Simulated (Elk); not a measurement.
The cell is the one relaxed in the Materials Project (mp-1660), not relaxed further here; entries there can be hypothetical.

A run on ErZn: DFT, AM05, all-electron APW+lo, Dirac cores, scalar-relativistic bands (Elk 11.2.3 with local patches). The input:

```
tasks
  0
  110
  115
  15
  195

xctype
  30

rgkmax
  8.0

gmaxvr
  16.0

lmaxapw
  10

lmaxo
  7

lmaxi
  3

nrmtscf
  2.0

nempty
  8

epspot
  1e-06

epsengy
  1e-05

maxscl
  120

hmaxvr
  6.0

lradstp
  4

swidth
  0.002

reducebf
  0.5

spinpol
  .true.

tforce
  .true.

sppath
  './'

avec
  6.62896709783 0.00000000000 0.00000000000
  0.00000000000 6.62896709783 0.00000000000
  0.00000000000 0.00000000000 6.62896709783

atoms
  2
  'Er.in'
  1
  0.000000000000 0.000000000000 0.000000000000   0.000 0.000 -0.500
  'Zn.in'
  1
  0.500000000000 0.500000000000 0.500000000000   0.000 0.000 0.000

ngridk
  8 8 8
```

Sphere radii set in the species files: Er 2.80, Zn 2.40 bohr.

Messages:

```
Error(init0): requested spin-polarised run with spin-unpolarised
 exchange-correlation functional
```

Task: Can this result be used?

Result: No result was made: Error(init0): requested spin-polarised run with spin-unpolarised exchange-correlation functional.

Cost: the Elk run behind this (2 atoms in its input) lasted 0.02 s of wall time on one thread (processor not recorded).
